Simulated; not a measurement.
Crystal: HfS2.

```
Hf S
1.0
     3.63966    0.00000    0.00000
    -1.81983    3.15204    0.00000
     0.00000    0.00000    6.05556
Hf S
1 2
Direct
  0.00000 0.00000 0.00000
  0.33333 0.66667 0.23605
  0.66667 0.33333 0.76395
```

The cell is a database's computed one.

```yaml
Program: an electronic-structure code
Task: relaxation of cell and atoms
Functional: BLYP
Dispersion: D4
Potentials_or_basis: built-in PAW
Cutoff: "420 eV (not typed: the program's choice for these potentials)"
k_mesh: 8 × 8 × 5
Occupations: fermi-dirac, width 0.05 eV
Spin: no spin polarisation
```

At the start: volume 23.16 Å³/atom.

Task: Where does the relaxation end?

Result: It ends after 6 steps and the volume is 22.31 Å³/atom (-3.7 %); space group P-3m1 (No. 164, to 0.05 Å).

The path:
```csv
step,energy change (eV),largest force (eV/Å),volume (Å³)
1,0.0000,0.4289,69.47
2,-0.0053,0.5748,66.06
3,-0.0324,0.0586,67.56
4,-0.0340,0.0061,67.07
5,-0.0341,0.0003,66.92
6,-0.0339,0.0004,66.92
```

Final structure:
```
Hf S
1.0
     3.65723    0.00000    0.00000
    -1.82862    3.16725    0.00000
     0.00000    0.00000    5.77721
Hf S
1 2
Direct
  0.00000 0.00000 0.00000
  0.33333 0.66667 0.25048
  0.66667 0.33333 0.74952
```

Caveat: the plane-wave basis is chosen anew once the cell has moved, so the energies of steps on either side of that aren't comparable; the PAW data sets come from PBE, with cores solved anew for the run's functional, which leaves a small shift of forces and pressure.

The BLYP+D4 cell relaxation behind this (3 atoms in its input) took 11 s (wall time) on 2 threads of Arm Neoverse V2, with a peak memory of 0.34 GiB. The command was `dft run input.yaml --threads 2 --pin off --max-ram 5120MiB --backend cpu --events-out ev --progress --plain --runs-dir out`. The host was shared, so the time is rough. The program was a development build.
